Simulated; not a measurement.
The system is CaGe2Pd2.

```
CELL_PARAMETERS angstrom
-2.15458 2.15458 5.05605
2.15458 -2.15458 5.05605
2.15458 2.15458 -5.05605
ATOMIC_POSITIONS crystal
Pd 0.25000 0.75000 0.50000
Pd 0.75000 0.25000 0.50000
Ge 0.62379 0.62379 0.00000
Ge 0.37621 0.37621 0.00000
Ca 0.00000 0.00000 0.00000
```

The cell is a database's computed one.

| Item | Value |
| --- | --- |
| Program | unnamed code |
| Task | relaxation of cell and atoms |
| Functional | PBEsol |
| Dispersion | D4 |
| Potentials or basis | built-in PAW |
| Cutoff | 420 eV (not typed: the program's choice for these potentials) |
| k mesh | 9 × 9 × 9 |
| Occupations | fermi-dirac, width 0.05 eV |
| Spin | no spin polarisation |

At the start: volume 18.78 Å³/atom.

How do energy, volume and symmetry change on relaxing?

It ends after 6 steps and the volume is 18.05 Å³/atom (-3.9 %); space group I4/mmm (No. 139, to 0.05 Å).

Step by step:
```tsv
step	energy change (eV)	largest force (eV/Å)	volume (Å³)
1	0.0000	0.1365	93.89
2	-0.0423	0.1207	89.97
3	-0.0444	0.0385	90.35
4	-0.0450	0.0058	90.28
5	-0.0450	0.0063	90.26
6	-0.0442	0.0064	90.26
```

Final structure:
```
Pd Ge Ca
1.0
    -2.11062    2.11062    5.06563
     2.11062   -2.11062    5.06563
     2.11062    2.11062   -5.06563
Pd Ge Ca
2 2 1
Direct
  0.25000 0.75000 0.50000
  0.75000 0.25000 0.50000
  0.62185 0.62185 0.00000
  0.37815 0.37815 0.00000
  0.00000 0.00000 0.00000
```

Caveat: the plane-wave basis is chosen anew once the cell has moved, so the energies of steps on either side of that aren't comparable; pairwise dispersion overbinds metals, which lowers pressure and volume; the PAW data sets come from PBE, with cores solved anew for the run's functional, which leaves a small shift of forces and pressure.

Time and hardware: a run of the PBEsol+D4 cell relaxation behind this (5 atoms in its input) took 94 s on one thread of Intel Xeon at 2.3 GHz, with a peak memory of 0.58 GiB. Launch command: `dft run input.yaml --threads 1 --pin off --max-ram 3584MiB --backend cpu --events-out ev --progress --plain --runs-dir out`. The host was shared, so the time is rough. The program was a development build.
